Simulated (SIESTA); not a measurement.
## NbIn2Se2 in SIESTA: convergence with vacuum

NbIn2Se2, a slab with vacuum:

```
In Se Nb
1.0
     3.45982    0.00000    0.00000
    -1.72991    2.99629    0.00000
     0.00000    0.00000   15.30760
In Se Nb
2 2 1
Direct
  0.66667 0.33333 0.19598
  0.66667 0.33333 0.80402
  0.66667 0.33333 0.39114
  0.66667 0.33333 0.60885
  0.00000 0.00000 0.50000
```

```yaml
Program: SIESTA 5.4.2
Task: single point
Functional: LDA
Potentials_or_basis: PseudoDojo 0.4 standard (LDA files)
Basis: DZP (energy shift 0.003 Ry; two zetas on semicore shells)
Grid_cutoff: 800 Ry
Energy_shift: 0.003 Ry
k_mesh: 7 × 7 × 1
Occupations: fermi-dirac, width 0.05 eV
Spin: no spin polarisation
```

These are the settings of the first run; the series varies vacuum, with any setting tied to it.

Hardware: 1 thread of Intel(R) Xeon(R) Platinum 8488C (Sapphire Rapids) (shared host).

Question: The values tried are 6, 8, 10, 12, 15, loosest first. From which on does the largest force stay within 0.005 eV/Å of the tightest run that finished?

Answer: From 10 on.

| vacuum | energy less the tightest run, at zero smearing (meV/atom) | largest force (eV/Å) | SCF cycles | CPU time (s) | peak memory (GiB) |
| --- | --- | --- | --- | --- | --- |
| 6 | -9.87 | 0.337 | 14 | 170 | 0.78 |
| 8 | -0.71 | 0.390 | 14 | 170 | 0.78 |
| 10 | 0.00 | 0.400 | 14 | 140 | 0.84 |
| 12 | 0.00 | 0.400 | 14 | 140 | 0.83 |
| 15 | 0.00 | 0.400 | 15 | 140 | 0.84 |

Against the tightest run, the energy stays within 1 meV/atom from 8 on. The tightest run that finished is the yardstick and may itself not be fully converged.
